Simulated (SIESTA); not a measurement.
Runs of SIESTA 5.4.2 on BiTe3. The structure is trigonal, space group R3m (No. 160). Conventional cell: a = 4.317 Å, b = 4.317 Å, c = 24.875 Å, α = 90.00°, β = 90.00°, γ = 120.00°. Bi (site symmetry 3m) has 6 Te at 3.18 to 3.22 Å as nearest neighbours. Te (site symmetry 3m) has 3 Bi at 3.18 Å and 3 Te at 3.27 Å as nearest neighbours. Te (site symmetry 3m) has 3 Bi at 3.22 Å and 3 Te at 3.30 Å as nearest neighbours. Around Te (site symmetry 3m) lie 6 Te at 3.27 to 3.30 Å. The cell comes from a database or a generator and needn't be the stable form of this composition.

```tsv
task	level	potentials or basis	gap on the mesh (eV)	pressure (GPa)	V0 of scaled cells (Å³/atom)	B0 (GPa)	largest force (eV/Å)
equation of state	LDA	PseudoDojo 0.4 standard (LDA files), DZP (energy shift 0.003 Ry; two zetas on semicore shells)	-	-	(a)	56	-
band structure	PBEsol	PseudoDojo 0.4 standard (PBEsol files), DZP (energy shift 0.003 Ry; two zetas on semicore shells)	none	-1.6	-	-	0.09
band structure	LDA	PseudoDojo 0.4 standard (LDA files), DZP (energy shift 0.003 Ry; two zetas on semicore shells)	none	-2.6	-	-	(b)
equation of state	PBEsol	PseudoDojo 0.4 standard (PBEsol files), DZP (energy shift 0.003 Ry; two zetas on semicore shells)	-	-	(c)	53	-
```

Alike in all rows: no spin polarisation; cell as given; k mesh 7 × 7 × 7; smearing fermi-dirac 0.05 eV; grid cutoff 500 Ry; energy shift 0.003 Ry.

**Question.** Fill in the values left out.

**Answer.** (a) 31.75; (b) 0.12; (c) 32.38.

Caveats: spin-orbit coupling is left out, which moves the levels of the heavy elements; the basis of atomic orbitals isn't converged, which shifts pressures, moduli and gaps; the cell was scaled at fixed shape and fractional positions, which overstates the stiffness of a crystal with free parameters, most of all of layers and chains (some runs).

A k mesh can miss the band edges, and the runs leave out spin-orbit coupling on Bi, Te.

A gap of «none» marks a metal or a gap under the smearing width.

Not every run made on this cell is shown here.

Wall-clock times with 4 atoms in the input: PBEsol band structure, 2.5 min; LDA band structure, 2.5 min; LDA equation of state, 17 min; PBEsol equation of state, 18 min. They ran on one thread of Intel Xeon 6975P-C (Granite Rapids). The times give a sense of scale, and aren't a controlled comparison. The hosts were shared, so the times are rough.
